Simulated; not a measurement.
# Cu (Fm-3m): a series of runs, part 2 of 2

Earlier steps stand in the parts before.

## (3) Relaxation of cell and atoms, BLYP

Input file input.yaml:

```yaml
crystal:
  lattice:
    - [0.0, 1.8075, 1.8075]
    - [1.8075, 0.0, 1.8075]
    - [1.8075, 1.8075, 0.0]
  atoms:
    - { symbol: Cu, position: [0.0, 0.0, 0.0] }
hamiltonian:
  xc: blyp
  pseudopotentials: { kind: paw }
kpoints:
  mp_grid: { grid: [13, 13, 13] }
scf:
  occupations: { method: fermi_dirac, width: 0.05 }
output:
  forces: true
  stress: true
  eigenvalues: true
relax:
  f_tol: 0.01
  max_steps: 40
  cell: { stress_tol: 0.05 }
```

Potentials or basis: built-in PAW.

Command:

```console
> dft run input.yaml --threads 2 --pin off --max-ram 5632MiB --backend cpu --events-out ev --progress --plain --runs-dir out
```

Output:

```text
Warning: RAYON_NUM_THREADS=2 ignored (pool sized by the plan → 2); use --threads N
Engine: dft, x86_64-unknown-linux-gnu
Pseudopotentials: kind: paw
Pseudopotential: Cu, paw, valence charge 19, recommended cutoff 420 eV (normal), Cu.paw
Functional definition: BLYP
  parameter beta = 0.0042
  parameter a = 0.04918
  parameter b = 0.132
  parameter c = 0.2533
  parameter d = 0.349
  exchange = b88_x(beta = beta)
  correlation = lyp_c(a = a, b = b, c = c, d = d)
Crystal: 1 atoms, lattice volume = 11.810 Å³
Basis set: ecut = 420 eV, 259 PW (Γ), exchange–correlation on 36×36×36 points (8 copies of the dense FFT grid, shifted against one another)
Bands: 14, of which v1, the nominal top of the filled ones, is band 10 counted from 1 (9 counted from 0)
Symmetry: 48 space group operations
Space group: Fm-3m (ITA 225), of the structure as read, at distance tolerance 2.3e-5 Å
k-points: 84 of 2197
Non-local potential: Cu, projectors of the file, l = 0: 3, l = 1: 2, l = 2: 3, l = 3: 1
PAW form: soft (Blöchl's): semilocal exchange-correlation on the pseudo side does not see the compensation charge
PAW frozen core: Cu, regenerated for the run's functional, and the local potential with it (the file was generated under x = pbe(κ = 0.804, μ = 0.2195149727645171), c = pbe(β = 0.06672455060314922))
PAW one-centre angular grid: Cu, 590 points (default); XC on 64 Gauss nodes
Initial density: superposition of atomic densities (neutral atoms: chi_scale 0, normalization atom), corrected by the library's trained network
Initial wavefunctions: pseudopotential atomic-orbital guess
Functional: x = b88, c = lyp
SCF iter   1: F=—  HF=-6634.163379 eV  |F-HF|=—  |Δ(HF+E_count)|=         —  Δρ=1.96e-2  dr2=3.17e-2  ethr=1.77e-3  ⟨swp⟩=5.6  Hψ=5964  notcnv=0
preconditioner: auto → none  [insulator: Δε(μ)=0.224 eV  Ē_g=17.236 eV  σ=0.050 eV  W_gap=0.53  n_scr=0 (ndim 8)  ℏωp=35.8 eV  f_vac=0.000  D(μ)=0.31/eV (n_scr^D=0)  ε∞_Penn≈5.3]
SCF iter   2: F=—  HF=-6634.158339 eV  |F-HF|=—  |Δ(HF+E_count)|=   5.04e-3  Δρ=3.19e-3  dr2=7.94e-4  ethr=1.67e-4  ⟨swp⟩=2.0  Hψ=2188  notcnv=0  defer=22
SCF iter   3: F=—  HF=-6634.158346 eV  |F-HF|=—  |Δ(HF+E_count)|=   6.28e-6  Δρ=2.08e-3  dr2=4.04e-4  ethr=4.18e-6  ⟨swp⟩=2.9  Hψ=1972  notcnv=0  defer=22
SCF iter   4: F=—  HF=-6634.158348 eV  |F-HF|=—  |Δ(HF+E_count)|=   2.52e-6  Δρ=1.54e-4  dr2=1.17e-6  ethr=2.12e-6  ⟨swp⟩=1.2  Hψ=1242  notcnv=0  defer=22
SCF iter   5: F=—  HF=-6634.158343 eV  |F-HF|=—  |Δ(HF+E_count)|=   5.36e-6  Δρ=1.40e-5  dr2=9.75e-9  ethr=6.18e-9  ⟨swp⟩=2.0  Hψ=1598  notcnv=0  defer=22
SCF iter   6: F=-6634.158343 eV  HF=-6634.158343 eV  |F-HF|=1.51e-10  |Δ(HF+E_count)|=   8.90e-9  Δρ=1.31e-6  dr2=7.61e-11  ethr=5.13e-11  ⟨swp⟩=2.9  Hψ=3996  notcnv=0
SCF 1 converged in 6 iterations: F = -6634.158343 eV  dr2 = 7.61e-11
relax step   1: F+E_penalty+E_count = -6634.15834271 eV  Δ(F+E_penalty+E_count) = +0.000e0 eV  max|allowed force component| = 0.000e0 eV/Å  Δτ_max = 0.0000 Å  P = +9.786 GPa  Ω = 11.810 Å³  (6 SCF iters, dr2 threshold 1.00e-7 eV, accepted)
Crystal: 1 atoms, lattice volume = 12.212 Å³
Initial density: handed on by an earlier stage of this run
Initial wavefunctions: those handed on with the density
iter 1 solved again at ethr=5.22e-5 eV; its pass at ethr=3.10e-3 eV (dr2=9.91e-3 eV) is discarded
[... 55 lines left out ...]
iter 5 did not close the SCF: its close was put off for the readings that it lacked (scf_convergence_deferred on its scf_iter line)
SCF iter   5: F=-6634.182742 eV  HF=-6634.182742 eV  |F-HF|=9.09e-13  |Δ(HF+E_count)|=  2.14e-10  Δρ=6.98e-8  dr2=5.10e-13  ethr=1.00e-12  ⟨swp⟩=2.0  Hψ=1627  notcnv=0
SCF iter   6: F=-6634.182742 eV  HF=-6634.182742 eV  |F-HF|=3.64e-12  |Δ(HF+E_count)|=    0.00e0  Δρ=1.03e-8  dr2=7.27e-15  ethr=1.00e-12  ⟨swp⟩=1.1  Hψ=2705  notcnv=0
SCF 6 converged in 6 iterations: F = -6634.182742 eV  dr2 = 7.27e-15
relax step   6: F+E_penalty+E_count = -6634.18274181 eV  Δ(F+E_penalty+E_count) = +1.443e-6 eV  max|allowed force component| = 0.000e0 eV/Å  Δτ_max = 0.0000 Å  P = +0.001 GPa  Ω = 12.668 Å³  energy of the carried Pulay correction = -2.831e-6 eV  (6 SCF iters, dr2 threshold 1.03e-8 eV, accepted)
iter 1 solved again at ethr=2.18e-10 eV; its pass at ethr=3.10e-3 eV (dr2=4.15e-8 eV) is discarded
SCF iter   1: F=—  HF=-6634.182742 eV  |F-HF|=—  |Δ(HF+E_count)|=         —  Δρ=2.86e-7  dr2=5.29e-12  ethr=2.18e-10  ⟨swp⟩=4.1  Hψ=10324  notcnv=0
preconditioner: auto → none  [insulator: Δε(μ)=0.210 eV  Ē_g=16.314 eV  σ=0.050 eV  W_gap=0.53  n_scr=0 (ndim 8)  ℏωp=34.6 eV  f_vac=0.000  D(μ)=0.32/eV (n_scr^D=0)  ε∞_Penn≈5.5]
iter 2 did not close the SCF: its close was put off for the readings that it lacked (scf_convergence_deferred on its scf_iter line)
SCF iter   2: F=-6634.182742 eV  HF=-6634.182742 eV  |F-HF|=6.37e-12  |Δ(HF+E_count)|=   1.99e-7  Δρ=2.78e-7  dr2=5.08e-12  ethr=1.00e-12  ⟨swp⟩=2.2  Hψ=1652  notcnv=0
iter 3 did not close the SCF: its close was put off for the readings that it lacked (scf_convergence_deferred on its scf_iter line)
SCF iter   3: F=-6634.182742 eV  HF=-6634.182742 eV  |F-HF|=2.73e-12  |Δ(HF+E_count)|=    0.00e0  Δρ=1.27e-7  dr2=1.04e-12  ethr=1.00e-12  ⟨swp⟩=1.0  Hψ=1176  notcnv=0
iter 4 did not close the SCF: its close was put off for the readings that it lacked (scf_convergence_deferred on its scf_iter line)
SCF iter   4: F=-6634.182742 eV  HF=-6634.182742 eV  |F-HF|=9.09e-13  |Δ(HF+E_count)|=  9.09e-13  Δρ=5.83e-8  dr2=2.15e-13  ethr=1.00e-12  ⟨swp⟩=1.0  Hψ=1176  notcnv=0
iter 5 did not close the SCF: its close was put off for the readings that it lacked (scf_convergence_deferred on its scf_iter line)
SCF iter   5: F=-6634.182742 eV  HF=-6634.182742 eV  |F-HF|=9.09e-13  |Δ(HF+E_count)|=  9.09e-13  Δρ=2.82e-8  dr2=4.91e-14  ethr=1.00e-12  ⟨swp⟩=1.0  Hψ=1176  notcnv=0
SCF iter   6: F=-6634.182742 eV  HF=-6634.182742 eV  |F-HF|=9.09e-13  |Δ(HF+E_count)|=  1.82e-12  Δρ=1.51e-8  dr2=1.49e-14  ethr=1.00e-12  ⟨swp⟩=3.0  Hψ=3906  notcnv=0
SCF 7 converged in 6 iterations: F = -6634.182742 eV  dr2 = 1.49e-14
relax step   7: F+E_penalty+E_count = -6634.18274181 eV  Δ(F+E_penalty+E_count) = +3.638e-12 eV  max|allowed force component| = 0.000e0 eV/Å  Δτ_max = 0.0000 Å  P = +0.002 GPa  Ω = 12.668 Å³  stress off target by 1.97e-3 GPa  SCF on the basis re-selected at this cell (its energy is not comparable with the rows above)  (6 SCF iters)
basis re-selected at this cell: Δ(F+E_penalty+E_count) = +3.638e-12 eV, ΔP = +0.001 GPa vs the last step (what re-selecting the basis moved, of the pressure what is left beyond the Pulay correction that the steps carried, after the strain that the cell walked since its last selection, with what the two solves' SCF thresholds leave and, on support functions, any second-order correction that the steps lacked; it is no measure of the basis error at this ecutwfc). This SCF's stress stands 1.97e-3 GPa from its target on what of the cell is left free (relax.cell.stress_tol is 5.00e-2 GPa) and its largest allowed force component is 0.00e0 eV/Å (relax.f_tol is 1.00e-2 eV/Å): within both
SCF converged after 6 iterations
Free energy (F): -6634.182742 eV
Harris-Foulkes:  -6634.182742 eV  (|F-HF|=9.09e-13)
Internal energy: -6634.180043 eV  (E = F + TS)
E sigma→0 (E₀):  -6634.181393 eV
Entropy (-TS):   -0.002699 eV (-2.699 meV/atom)
Fermi energy:    15.936359 eV
--- Per-component energies (eV) ---
  E_band       = -375.142956
  E_kinetic    = 300.061193
  E_local      = -4178.020194  (includes V_loc(G=0)·N_el)
  E_nonlocal   = 385.888725
  E_hartree    = 1841.637725
  E_xc         = -87.882564
  E_vxc        = -113.038539  (∫ρ·V_xc dr)
  E_paw        = -1675.550305  (= ΣΔE_a)
  E_vpaw       = -453.309797  (= ΣTr[D̂ρ^β])
  E_aug_tail   = 0.000215  (compensation charges beyond the density's cutoff)
  E_ewald      = -3220.315307
  E_core_change = 0.000469  (= ΣΔE_core)
  E_smearing   = -0.002699  (= −TS)
  E_closure    = -0.000000  (closes the sum)
  Σ components = -6634.182742   (vs F -6634.182742, Δ=0.00e0)
--- Forces (eV/Å), atoms counted from 1 ---
  atom   1  Cu    -0.00000000     0.00000000    -0.00000000
  max |Σ_I F_I| component: 4.77e-31 eV/Å
--- Stress (GPa, compression-positive) ---
        0.001968       0.000000       0.000000
        0.000000       0.001968       0.000000
        0.000000       0.000000       0.001968
  P = ⅓ Tr σ = 0.0020 GPa (0.020 kbar)
--- Band table (eV; the first three rows and the last of 84) ---
  k-point 0: bands = ["-96.5127", "-53.9379", "-53.9379", "-53.9379", "6.9612", "12.8699", "12.8699", "12.8699", "13.6089", "13.6089", "38.1640", "39.6588", "39.6588", "39.6588"]
  k-point 1: bands = ["-96.5122", "-53.9426", "-53.9386", "-53.9386", "7.1666", "12.8312", "12.9064", "12.9064", "13.5958", "13.5958", "36.2554", "38.6166", "39.0983", "39.0983"]
  k-point 2: bands = ["-96.5106", "-53.9557", "-53.9406", "-53.9406", "7.7691", "12.7379", "12.9850", "12.9850", "13.5848", "13.5848", "32.3719", "38.2111", "38.2111", "38.4333"]
  k-point 83: bands = ["-96.4997", "-53.9961", "-53.9895", "-53.9689", "11.9298", "12.3265", "12.5457", "13.5934", "14.2409", "20.4601", "22.3649", "24.0790", "24.5418", "42.0171"]
--- Relaxed structure (5 steps of the walk, 5 accepted, 2 SCFs on fresh bases) ---
  F+E_penalty+E_count = -6634.18274181 eV   max|allowed force component| = 0.000e0 eV/Å   (the final SCF, on the basis selected at the relaxed cell)
  cell:  # Å, volume = 12.6681 Å³
    - [8.757670681539291e-35, 1.8502349887672564, 1.8502349887672564]
    - [1.8502349887672564, -1.49676553466308e-34, 1.8502349887672564]
    - [1.8502349887672564, 1.8502349887672564, 1.321612121032294e-34]
  atoms:
    - { symbol: Cu, position: [0.0, 0.0, 0.0] }
```

Wall time 2.2 s (2 threads of Intel Xeon 6975P-C (Granite Rapids), shared host); peak memory 0.32 GiB.

What came out:

* Free energy: -6634.1827 eV
* Relaxed volume: 12.67 Å³/atom
* Relaxed cell: a = 2.617 Å, b = 2.617 Å, c = 2.617 Å, α = 60.00°, β = 60.00°, γ = 60.00°
* Space group after relaxing (to 0.05 Å): Fm-3m (No. 225)
* Energy gained by relaxing: 24.4 meV/atom
* Ionic steps: 7
* Pressure after relaxing: 0.0 GPa
* Band gap on the k mesh: none (metal or under the smearing width)

The path:
```tsv
step	energy change (eV)	largest force (eV/Å)	volume (Å³)
1	0.0000	0.0000	11.81
2	-0.0178	0.0000	12.21
3	-0.0239	0.0000	12.61
4	-0.0240	0.0000	12.66
5	-0.0244	0.0000	12.66
6	-0.0244	0.0000	12.67
7	-0.0244	0.0000	12.67
```

Final structure:
```xyz
1
Lattice="0.0000 1.8502 1.8502 1.8502 0.0000 1.8502 1.8502 1.8502 0.0000" Properties=species:S:1:pos:R:3 pbc="T T T"
Cu    0.0000    0.0000    0.0000
```

Levels at points of the mesh, in eV from the Fermi level:
| k point | band 8 | band 9 | band 10 | band 11 | band 12 | band 13 |
| --- | --- | --- | --- | --- | --- | --- |
| (0.00, 0.00, 0.00) | -3.07 | -2.33 | -2.33 | 22.23 | 23.72 | 23.72 |

Caveat: the plane-wave basis is chosen anew once the cell has moved, so the energies of steps on either side of that aren't comparable; the PAW data sets come from PBE, with cores solved anew for the run's functional, which leaves a small shift of forces and pressure.

## (4) Single point, PBE

Input file input.yaml:

```yaml
crystal:
  lattice:
    - [0.0, 1.8075, 1.8075]
    - [1.8075, 0.0, 1.8075]
    - [1.8075, 1.8075, 0.0]
  atoms:
    - { symbol: Cu, position: [0.0, 0.0, 0.0] }
hamiltonian:
  xc: pbe
  pseudopotentials: { kind: paw }
kpoints:
  mp_grid: { grid: [13, 13, 13] }
scf:
  occupations: { method: gaussian, width: 0.012 }
output:
  forces: true
  stress: true
  eigenvalues: true
  write_density: true
  write_potential: true
  elf: true
  volumetric_format: npy
```

Command:

```console
> dft run input.yaml --threads 2 --pin off --max-ram 5632MiB --backend cpu --events-out ev --progress --plain --runs-dir out
```

Wall time 0.44 s (2 threads of Intel Xeon 6975P-C (Granite Rapids), shared host); peak memory 0.34 GiB.

The run converged. Its results:

```yaml
Free_energy: -6625.1742 eV
Pressure: 1.7 GPa
Band_gap_on_the_k_mesh: none (metal or under the smearing width)
```

Levels at points of the mesh, in eV from the Fermi level:
```
           k point  band 6  band 7  band 8  band 9  band 10  band 11  band 12  band 13  band 14
(0.00, 0.00, 0.00)   -3.21   -3.21   -3.21   -2.38    -2.38    22.40    24.90    24.90    24.90
```

## (5) Summary

| task | level | cell | smearing | gap on the mesh (eV) | pressure (GPa) | relaxed volume (Å³/atom) |
| --- | --- | --- | --- | --- | --- | --- |
| relaxation of cell and atoms | revPBE | relaxed | fermi-dirac 0.05 eV | none | 0.0 | 12.25 |
| relaxation of cell and atoms | BLYP | relaxed | fermi-dirac 0.05 eV | none | 0.0 | 12.67 |
| single point | PBE | as given | gaussian 0.012 eV | none | 1.7 | - |

Alike in all rows: potentials or basis built-in PAW; no spin polarisation; k mesh 13 × 13 × 13; cutoff (eV) 420.

Caveats: the plane-wave basis is chosen anew once the cell has moved, so the energies of steps on either side of that aren't comparable (some runs); the PAW data sets come from PBE, with cores solved anew for the run's functional, which leaves a small shift of forces and pressure (some runs).

Absolute energies hang on the potentials; compare differences alone.
